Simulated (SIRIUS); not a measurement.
Crystal: HfB.

```xyz
2
Lattice="0.0000 2.3100 2.3100 2.3100 0.0000 2.3100 2.3100 2.3100 0.0000" Properties=species:S:1:pos:R:3 pbc="T T T"
Hf    2.3559    2.3221    2.3290
B    -0.0290   -0.0389   -0.0347
```

The cell isn't the ideal one: atoms moved at random.

```yaml
Program: SIRIUS 7.12.0
Task: relaxation of the atoms
Functional: PBE
Dispersion: D3(BJ)
Potentials_or_basis: all-electron FP-LAPW
Cutoff: 246 eV
Basis: apw+lo standard
k_mesh: 6 × 6 × 6
Occupations: fermi-dirac, width 0.05 eV
Spin: no spin polarisation
```

At the start: volume 12.33 Å³/atom.

Task: Where does the relaxation end?

Result: Over 4 steps the energy falls by 33.5 meV/atom; space group Fm-3m (No. 225, to 0.05 Å).

The path:
```
step  energy change (eV)  largest force (eV/Å)
   1              0.0000                1.2925
   2             -0.0390                0.8267
   3             -0.0670                0.0349
   4             -0.0671                0.0005
```

Final structure:
```xyz
2
Lattice="0.0000 2.3100 2.3100 2.3100 0.0000 2.3100 2.3100 2.3100 0.0000" Properties=species:S:1:pos:R:3 pbc="T T T"
Hf    2.3184    2.2966    2.3021
B     0.0084   -0.0134   -0.0079
```

Caveat: the k mesh is coarse (spacing up to 0.39 Å⁻¹), so the values aren't converged; pairwise dispersion overbinds metals, which lowers pressure and volume.

The PBE+D3(BJ) relaxation behind this (2 atoms in its input) took 7.1 min of wall time on one thread of Intel Xeon Platinum 8375C (Ice Lake). The host was shared with other jobs.
